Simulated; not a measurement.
## SCF settings and convergence: HgS

We look at HgS: an experimental structure (space group F-43m), with 2 atoms per cell. Source: COD entry 1011368, which need not be the ambient phase.

```
Hg S
1.0
     0.00000    2.92900    2.92900
     2.92900    0.00000    2.92900
     2.92900    2.92900    0.00000
Hg S
1 1
Direct
  0.00000 0.00000 0.00000
  0.75000 0.75000 0.75000
```

Numbers behind element symbols give the atom's place in this list.

Level of theory: DFT, PBE, PAW, plane waves, scalar-relativistic (development build ahead of 0.2.0).

* Plane-wave cutoff: 420 eV
* k-point mesh: 7×7×7 (Γ-centred)
* Occupations: Fermi–Dirac smearing, 0.05 eV
* Valence electrons: 26
* Spin: off

The starting density is a sum of atomic densities corrected by a trained network, so it is already close to self-consistency.

Launched as:
```sh
dft run input.yaml --threads 2 --pin off --max-ram 5120MiB --backend cpu --events-out ev --progress --plain --runs-dir out
```

Machine: 2 threads of AMD EPYC 9R14 (Zen 4), with other jobs on the host.

One run per row. The search for lower states is off throughout, and rows that name a mixer don't switch to direct minimisation unless they say so. “A, then B” is a new run with the settings A changed by B. Counts include iterations that the program adds to test a close or to solve more bands, and some failed runs stop two short of their limit.

| settings | iteration limit | outcome | wall time (s) | result against the default run |
| --- | --- | --- | --- | --- |
| default SCF settings | default | converged in 6 iterations | 0.58 | reference |
| linear mixing, β 0.2, no preconditioner | 80 | converged in 17 iterations | 0.75 | the same free energy |
| 1 band beyond the filled ones | 80 | converged in 6 iterations | 0.66 | the same free energy |
| Fermi–Dirac width 0.01 eV, no switch to direct minimisation | 80 | converged in 6 iterations | 0.7 | free energy shifted by +0.2 meV/atom, zero-width estimate shifted by +0.1 meV/atom |
| cold smearing, width 0.3 eV | 80 | converged in 6 iterations | 0.61 | free energy shifted by +2.3 meV/atom, zero-width estimate shifted by +0.6 meV/atom |
| 2 bands beyond the filled ones | 80 | converged in 6 iterations | 0.63 | the same free energy |
| tetrahedron occupations | 80 | converged in 6 iterations | 0.6 | free energy shifted by +0.3 meV/atom, zero-width estimate shifted by +0.1 meV/atom |
| direct minimisation | 150 | converged in 5 iterations | 1.1 | the same free energy |
| Anderson, β 0.5, backtracking line search | 80 | converged in 5 iterations | 0.64 | the same free energy |
| Broyden, β 0.3, preconditioner LDOS | 80 | converged in 5 iterations | 0.59 | the same free energy |
| Broyden, β 1.2, history 8 | 80 | input refused | 0.04 | invalid value for `scf.mixing.beta`: must be finite and in (0, 1]; got 1.2 |
| Broyden, β 1.2, history 8, then β lowered to 0.3 | 80 | converged in 6 iterations | 0.54 | the same free energy |

With the default settings (MSR1 mixing, preconditioner none) the run converges, with no gap on the k-mesh. At the default threshold and band count the same state takes 5 iterations at best (“direct minimisation”) and 17 at worst (“linear mixing, β 0.2, no preconditioner”). 1 of 12 runs gave no result.
